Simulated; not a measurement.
Input and command of a plane-wave DFT calculation:

```yaml
crystal:
  lattice:
    - [2.979501595, -2.979501595, 5.5532287]
    - [2.979501595, -2.979501595, -5.5532287]
    - [5.95900319, 5.95900319, 0.0]
  atoms:
    - { symbol: Mg, position: [0.0, 0.5, 0.25] }
    - { symbol: Mg, position: [0.5, 0.0, 0.75] }
    - { symbol: Mg, position: [0.0, 0.0, 0.0] }
    - { symbol: Mg, position: [0.5, 0.5, 0.5] }
    - { symbol: Ge, position: [0.5, 0.5, 0.0] }
    - { symbol: Ge, position: [0.0, 0.0, 0.5] }
    - { symbol: Ge, position: [0.5, 0.0, 0.25] }
    - { symbol: Ge, position: [0.0, 0.5, 0.75] }
    - { symbol: As, position: [0.387448415, 0.137448415, 0.012448415] }
    - { symbol: As, position: [0.887448415, 0.637448415, 0.512448415] }
    - { symbol: As, position: [0.387448415, 0.637448415, 0.237551585] }
    - { symbol: As, position: [0.887448415, 0.137448415, 0.737551585] }
    - { symbol: As, position: [0.362551585, 0.112551585, 0.487551585] }
    - { symbol: As, position: [0.862551585, 0.612551585, 0.987551585] }
    - { symbol: As, position: [0.862551585, 0.112551585, 0.262448415] }
    - { symbol: As, position: [0.362551585, 0.612551585, 0.762448415] }
basis:
  ecutwfc: 420
kpoints:
  mp_grid: { grid: [2, 2, 2], shift: [0.5, 0.5, 0.5] }
hamiltonian:
  xc: pbesol
scf:
  occupations: { method: fermi_dirac, width: 0.02 }
  lower_state_search: "off"
  convergence: { dr2_threshold: 1.0e-07 }
output:
  forces: true
  stress: true
md:
  timestep: 3.0
  n_steps: 32
  ensemble: nvt_nose_hoover
  temperature: 200.0
  initial_velocities: maxwell_boltzmann
  seed: 4819
```

```bash
dft run input.yaml --threads 4 --pin off --max-ram 5120MiB --backend cpu --events-out ev --progress --plain --runs-dir out
```

Processor: Intel(R) Xeon(R) 6975P-C (Granite Rapids), 4 threads, on a host shared with other jobs.

How long does it run, and how much memory does it take?

About 67 s on 4 threads of Intel(R) Xeon(R) 6975P-C (Granite Rapids), on a shared host, peak memory 1.3 GiB. It solves 130 bands at 4 k points (the mesh reduced by the symmetry that the task leaves, which can be less than the crystal's) with about 7705 plane waves, in 117 SCF iterations.
